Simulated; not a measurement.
A first try at a scan of one input key of LaSi2Ir2, space group I4/mmm, using the program through its Python package.

Script `edit_lasi2ir2.py`:
```python
'''Editing single keys of the input for LaSi2Ir2.'''

from dataclasses import dataclass

import dft as az


@dataclass(frozen=True)
class RunConfig:
    kmesh: tuple[int, ...] = (7, 7, 7)
    occupations: str = 'fermi_dirac'
    width_ev: float = 0.1


opts = RunConfig()


def main() -> None:
    system = (
        az.Lattice.from_parameters(5.885218, 5.885218, 5.885218, alpha=139.29186, beta=139.29186, gamma=58.9301)
        .atom('La', [0.0, 0.0, 0.0])
        .atom('Si', [0.373, 0.373, 0.0])
        .atom('Si', [0.627, 0.627, 0.0])
        .atom('Ir', [0.75, 0.25, 0.5])
        .atom('Ir', [0.25, 0.75, 0.5])
    )

    calculation = (
        system.calculation()
        .functional(az.Functional.PBESOL)
        .pseudopotentials('paw')
        .basis(21 * az.Ha)
        .kpoints(*opts.kmesh, center='gamma')
        .occupations(opts.occupations, width=opts.width_ev)
        .band_table()  # levels at the mesh points
    )
    typed = calculation.input()
    rows = []
    for value in [2, 5, 10]:
        edited = typed.set(az.key.scf.mixing.ndim, value)
        summary = az.Session.from_dict(edited).execute().report
        rows.append((value, summary['free_energy_ev'], summary['n_iterations'], len(summary['eigenvalues_ev'][0]) if 'eigenvalues_ev' in summary else 0))
    print('       history            F eV      iterations    bands listed')
    for row in rows:
        print(f'{str(row[0]):>14s}  {row[1]:14.5f}  {row[2]:14d}  {row[3]:14d}')
    print(edited.to_yaml())


if __name__ == '__main__':
    main()
```

Output of `python edit_lasi2ir2.py`:
```text
Traceback (most recent call last):
  File "edit_lasi2ir2.py", line 50, in <module>
    main()
    ~~~~^^
  File "edit_lasi2ir2.py", line 41, in main
    summary = az.Session.from_dict(edited).execute().report
              ^^^^^^^^^^^^^^^^^^^^^^^^^^^^^^^^^^^^
AttributeError: 'dft.Session' object has no attribute 'execute'
```

Find the fault and give the corrected script.

The fault: a session has to be planned before it's executed. The correction:

```diff
--- before
+++ after
@@ -40,3 +40,3 @@
         edited = typed.set(az.key.scf.mixing.ndim, value)
-        summary = az.Session.from_dict(edited).execute().report
+        summary = az.Session.from_dict(edited).plan().execute().report
         rows.append((value, summary['free_energy_ev'], summary['n_iterations'], len(summary['eigenvalues_ev'][0]) if 'eigenvalues_ev' in summary else 0))
```

The mended script runs so:

Running `python edit_lasi2ir2.py` prints:
```text
       history            F eV      iterations    bands listed
             2    -31007.71751               9              32
             5    -31007.71751               7              32
            10    -31007.71751               7              32
crystal:
  lattice:
    a: 5.885218
    b: 5.885218
    c: 5.885218
    alpha: 139.29186
    beta: 139.29186
    gamma: 58.9301
  atoms:
    - { symbol: La, position: [0.0, 0.0, 0.0] }
    - { symbol: Si, position: [0.373, 0.373, 0.0] }
    - { symbol: Si, position: [0.627, 0.627, 0.0] }
    - { symbol: Ir, position: [0.75, 0.25, 0.5] }
    - { symbol: Ir, position: [0.25, 0.75, 0.5] }
basis:
  ecutwfc: 571.4391111657479
kpoints:
  mp_grid:
    grid: [7, 7, 7]
    shift: [0.0, 0.0, 0.0]
hamiltonian:
  xc: pbesol
  pseudopotentials:
    kind: paw
scf:
  occupations:
    method: fermi_dirac
    width: 0.1
  mixing:
    ndim: 10
output:
  eigenvalues: true
```

Notes:
- Total energies depend on the potentials; only differences at equal settings carry meaning. A total without «per atom» is that of the whole cell that was run.
- The mesh is modest for a metal, so energies can be off by several to tens of meV an atom and pressures by half a GPa or more; differences at equal mesh fare better.
- Spin-orbit coupling, which matters for elements this heavy, is left out.
- The structure is a deposited one; some such entries were measured under pressure or heat, so a shift against it needn't be the functional's error alone.
- Hardware and time: 24 s on 1 thread of Arm Neoverse V2, with other jobs on the host, peak memory 0.52 GiB.
